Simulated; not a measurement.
Density of states of MgV₂O₆ (C2/m, a = 10.113 Å, b = 3.480 Å, c = 7.081 Å, α = 90.00°, β = 96.73°, γ = 90.00°), in states per eV and primitive cell, averaged over bins of 0.4 eV. Theory: DFT PBE, scalar-relativistic, plane waves, PAW.

Settings: cutoff 420 eV, Γ-centred mesh 8×8×4 on the computed 9-atom cell, Gaussian smearing of 0.02 eV; no spin polarisation.

The cell is relaxed at this level. The states (both spins) are summed by tetrahedra on a 12×12×6 mesh at the self-consistent density. Energies are bin centres; the table starts no lower than −8 eV and ends at 6 eV, or lower where the solved bands end.

The gap is 2.47 eV at this level, with the zero inside it.

| E − E_F (eV) | total | O 2p | V 3d | O 2s | V 4s |
| --- | --- | --- | --- | --- | --- |
| -6.25 | 4.08 | 2.91 | 0.99 | 0.01 | 0.10 |
| -5.85 | 4.94 | 3.46 | 1.29 | 0.02 | 0.03 |
| -5.45 | 2.56 | 1.76 | 0.65 | 0.01 | 0.01 |
| -5.05 | 7.68 | 5.35 | 1.96 | 0.06 | 0.03 |
| -4.65 | 7.94 | 5.65 | 2.04 | 0.09 | 0.03 |
| -4.25 | 8.80 | 6.44 | 2.06 | 0.12 | 0.04 |
| -3.85 | 9.08 | 6.78 | 2.00 | 0.11 | 0.05 |
| -3.45 | 9.13 | 7.17 | 1.67 | 0.09 | 0.06 |
| -3.05 | 7.05 | 5.85 | 0.98 | 0.07 | 0.02 |
| -2.65 | 8.29 | 7.47 | 0.59 | 0.06 | 0.02 |
| -2.25 | 7.33 | 6.82 | 0.33 | 0.05 | 0.02 |
| -1.85 | 8.00 | 7.68 | 0.20 | 0.03 | 0.01 |
| -1.45 | 5.12 | 4.97 | 0.09 | 0.01 | 0.00 |
| -1.05 | 0.00 | 0.00 | 0.00 | 0.00 | 0.00 |
| -0.65 | 0.00 | 0.00 | 0.00 | 0.00 | 0.00 |
| -0.25 | 0.00 | 0.00 | 0.00 | 0.00 | 0.00 |
| 0.15 | 0.00 | 0.00 | 0.00 | 0.00 | 0.00 |
| 0.55 | 0.00 | 0.00 | 0.00 | 0.00 | 0.00 |
| 0.95 | 0.00 | 0.00 | 0.00 | 0.00 | 0.00 |
| 1.35 | 5.18 | 1.00 | 3.95 | 0.08 | 0.02 |
| 1.75 | 5.28 | 1.29 | 3.81 | 0.05 | 0.02 |
| 2.15 | 7.47 | 1.83 | 5.16 | 0.22 | 0.02 |
| 2.55 | 5.79 | 1.83 | 3.67 | 0.07 | 0.03 |
| 2.95 | 5.25 | 1.74 | 3.31 | 0.06 | 0.02 |
| 3.35 | 3.18 | 0.92 | 1.98 | 0.12 | 0.00 |
| 3.75 | 6.85 | 2.06 | 4.14 | 0.30 | 0.02 |
| 4.15 | 4.50 | 1.46 | 2.66 | 0.18 | 0.01 |
| 4.55 | 3.03 | 1.03 | 1.73 | 0.13 | 0.02 |
| 4.95 | 3.57 | 1.30 | 1.95 | 0.13 | 0.07 |
| 5.35 | 0.36 | 0.04 | 0.03 | 0.06 | 0.15 |
| 5.75 | 0.54 | 0.04 | 0.02 | 0.09 | 0.26 |

The columns after the total are the main Löwdin projections on the occupied valence shells of the potentials; 2 others are left out. The rest of the total lies in those, in shells that are empty in the free atom, which aren't projected, and between the atoms.

A ferromagnetic start lost its moments in a first run, so spin was left out; other magnetic orders weren't tried.

Cost: 1 run of about 6.2 core-minutes, on Arm Neoverse N1 (shared hosts).